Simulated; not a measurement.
BaO: the effect of functional

BaO:

```
Ba O
1.0
     0.00000    2.80394    2.80394
     2.80394    0.00000    2.80394
     2.80394    2.80394    0.00000
Ba O
1 1
Cartesian
  0.0000 0.0000 0.0000
  2.8039 2.8039 2.8039
```

The cell isn't the ideal one: volume scaled by 1.06.

Alike in all runs:

```yaml
Program: an electronic-structure code
Task: single point
Potentials_or_basis: built-in PAW
k_mesh: 8 × 8 × 8
Occupations: fermi-dirac, width 0.05 eV
Spin: no spin polarisation
```

```csv
functional,cutoff,gap on the mesh (eV),pressure (GPa)
LDA,420 eV (not typed: the program's choice for these potentials),2.03,-6.5
PBEsol,420 eV (not typed: the program's choice for these potentials),2.06,-4.3
r2SCAN,500 eV (not typed: the program's choice for these potentials),?,?
```

Task: What does the run with functional r2SCAN give?

Result: gap on the mesh 2.48 eV; pressure -2.4 GPa.

Caveats: spin-orbit coupling is left out, which moves the levels of the heavy elements; the PAW data sets come from PBE, with cores solved anew for the run's functional, which leaves a small shift of forces and pressure.

A k mesh can miss the band edges.

Wall-clock times with 2 atoms in the input: PBEsol single point, 0.66 s; LDA single point, 1.1 s; r2SCAN single point, 1.4 s. They ran on 2 threads of AMD EPYC 7R43 (Zen 3). This isn't a like-for-like benchmark. The hosts were shared with other jobs. The program was a development build.
